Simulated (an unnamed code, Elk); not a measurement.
Files that Elk wrote for Sr, in atomic units. Level of theory: Elk 11.2.3 with local patches, DFT, PBE, all-electron APW+lo, Dirac cores, scalar-relativistic bands.

```xyz
1
Lattice="0.0000 3.0336 3.0336 3.0336 0.0000 3.0336 3.0336 3.0336 0.0000" Properties=species:S:1:pos:R:3 pbc="T T T"
Sr    0.0000    0.0000    0.0000
```

The cell is the one relaxed in the Materials Project (mp-76), not relaxed further here; entries there can be hypothetical.

Sampling and basis: a Γ-centred 8×8×8 k mesh, Fermi–Dirac smearing of 0.0272 eV, R·Kmax = 8 on the mean sphere radius, lmax = 10, no spin polarisation; local orbitals for empty d or f shells were added to the species files; the unnamed code's LAPW agrees with Elk's plain run of this crystal in finding no gap (where the two part, Elk's levels and gaps are left out).

EVALCORE.OUT

```
Species :    1 (Sr), atom :    1
 n =  1, l =  0, k =  1 :   -585.1758704    
 n =  2, l =  0, k =  1 :   -78.97900499    
 n =  2, l =  1, k =  1 :   -71.84838589    
 n =  2, l =  1, k =  2 :   -69.33433232    
 n =  3, l =  0, k =  1 :   -11.97698504    
 n =  3, l =  1, k =  1 :   -9.387622442    
 n =  3, l =  1, k =  2 :   -9.002217813    
 n =  3, l =  2, k =  2 :   -4.458800462    
 n =  3, l =  2, k =  3 :   -4.391544395
```

LINENGY.OUT

```
Species : 1 (Sr), atom : 1
 APW functions :
  l = 0, energy derivative = 0 :   0.1500000000    
  l = 1, energy derivative = 0 :   0.1500000000    
  l = 2, energy derivative = 0 :   0.1500000000    
  l = 3, energy derivative = 0 :   0.1500000000    
  l = 4, energy derivative = 0 :   0.1500000000    
  l = 5, energy derivative = 0 :   0.1500000000    
  l = 6, energy derivative = 0 :   0.1500000000    
  l = 7, energy derivative = 0 :   0.1500000000    
  l = 8, energy derivative = 0 :   0.1500000000    
  l = 9, energy derivative = 0 :   0.1500000000    
  l = 10, energy derivative = 0 :   0.1500000000    
 local-orbital functions :
  l.o. = 1, l = 0, energy derivative = 0 :   0.1500000000    
  l.o. = 1, l = 0, energy derivative = 1 :   0.1500000000    
  l.o. = 2, l = 1, energy derivative = 0 :   0.1500000000    
  l.o. = 2, l = 1, energy derivative = 1 :   0.1500000000    
  l.o. = 3, l = 0, energy derivative = 0 :   0.1500000000    
  l.o. = 3, l = 0, energy derivative = 0 :   -1.216658838    
  l.o. = 4, l = 1, energy derivative = 0 :   0.1500000000    
  l.o. = 4, l = 1, energy derivative = 0 :  -0.5314745414    
  l.o. = 5, l = 2, energy derivative = 0 :   0.3000000000    
  l.o. = 5, l = 2, energy derivative = 1 :   0.3000000000
```

The reference level, the Fermi level, lies at 0.12412 Ha. How far below it, in eV, is the 3d3/2 level of the first atom?

124.71 eV.

Wall time: unnamed code, 2.7 s on one thread (processor not recorded). Some hosts were shared, and the unnamed code was a development build.
